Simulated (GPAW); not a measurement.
The system is TePd.

```
CELL_PARAMETERS angstrom
4.15210 0.00000 0.00000
-2.07605 3.59582 0.00000
0.00000 0.00000 5.67190
ATOMIC_POSITIONS crystal
Te 0.66667 0.33333 0.75000
Te 0.33333 0.66667 0.25000
Pd 0.00000 0.00000 0.50000
Pd 0.00000 0.00000 0.00000
```

* Program: GPAW 26.7.0
* Task: relaxation of cell and atoms
* Functional: PBE
* Potentials or basis: GPAW PAW data sets (gpaw-data 1.2.1)
* Cutoff: 600 eV
* Basis: pw
* k mesh: 5 × 5 × 3
* Occupations: fermi-dirac, width 0.05 eV
* Spin: no spin polarisation

At the start: pressure 4.0 GPa; volume 21.17 Å³/atom.

Problem. How do energy, volume and symmetry change on relaxing?

Solution. Over 4 steps the energy falls by 9.5 meV/atom and the volume is 21.96 Å³/atom (+3.7 %); space group P6_3/mmc (No. 194, to 0.05 Å).

The path:
```csv
step,energy change (eV),largest force (eV/Å),pressure (GPa),volume (Å³)
1,0.0000,0.0000,4.00,84.68
2,-0.0110,0.0000,3.33,85.16
3,-0.0378,0.0000,0.17,87.71
4,-0.0379,0.0000,0.00,87.86
```

Final structure:
```cif
data_structure
_symmetry_space_group_name_H-M 'P 1'
_symmetry_Int_Tables_number 1
_cell_length_a 4.2055
_cell_length_b 4.2055
_cell_length_c 5.7359
_cell_angle_alpha 90.000
_cell_angle_beta 90.000
_cell_angle_gamma 120.000
_cell_volume 87.86
loop_
_atom_site_label
_atom_site_type_symbol
_atom_site_fract_x
_atom_site_fract_y
_atom_site_fract_z
_atom_site_occupancy
Te1 Te 0.66667 0.33333 0.75000 1
Te2 Te 0.33333 0.66667 0.25000 1
Pd1 Pd 0.00000 0.00000 0.50000 1
Pd2 Pd 0.00000 0.00000 0.00000 1
```

Caveat: the k mesh is coarse (spacing up to 0.37 Å⁻¹), so the values aren't converged; the real-space grid changes only in steps as the cell moves.

Time and hardware: the PBE cell relaxation behind this (4 atoms in its input) needed 3.1 min on one thread of Arm Neoverse N1. The host was shared, so the time is rough.
